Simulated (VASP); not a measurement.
The system is LiBr.

```
CELL_PARAMETERS angstrom
4.13987 0.00000 0.00000
-2.06994 3.58523 0.00000
0.00000 0.00000 6.69329
ATOMIC_POSITIONS crystal
Li 0.66667 0.33333 0.87688
Li 0.33333 0.66667 0.37688
Br 0.66667 0.33333 0.49812
Br 0.33333 0.66667 0.99812
```

The cell comes from a database or a generator and needn't be the stable form of this composition.

```yaml
Program: VASP 6.6.1
Task: relaxation of cell and atoms
Functional: PBE
Dispersion: D3(BJ)
Potentials_or_basis: VASP PAW PBE potentials, release 64 (Li_sv, Br)
Cutoff: 600 eV
k_mesh: 6 × 6 × 4
Occupations: gaussian, width 0.02 eV
Spin: no spin polarisation
```

At the start: pressure -0.8 GPa; volume 24.84 Å³/atom.

How do energy, volume and symmetry change on relaxing?

Over 3 steps the energy falls by 2.6 meV/atom and the volume is 23.88 Å³/atom (-3.9 %); space group P6_3mc (No. 186, to 0.05 Å).

Step by step:
```tsv
step	energy change (eV)	largest force (eV/Å)	pressure (GPa)	volume (Å³)
1	0.0000	0.0046	-0.84	99.34
2	-0.0076	0.0022	-0.46	97.49
3	-0.0105	0.0011	-0.01	95.52
```

Final structure:
```xyz
4
Lattice="4.0883 0.0000 0.0000 -2.0441 3.5406 0.0000 0.0000 0.0000 6.5987" Properties=species:S:1:pos:R:3 pbc="T T T"
Li    2.0441    1.1802    5.7858
Li    0.0000    2.3604    2.4864
Br    2.0441    1.1802    3.2874
Br    0.0000    2.3604    6.5868
```

Caveat: the cutoff is under 1.25 times the usual one of these potentials, so pressure, stress and relaxed cells hold a basis-set (Pulay) error.

Cost: the PBE+D3(BJ) cell relaxation behind this (4 atoms in its input) needed 2.9 min of wall time on one MPI rank of AMD EPYC 7571. Launch command: `mpirun -np 1 vasp_std > vasp.out`. The host was shared, so the time is rough.
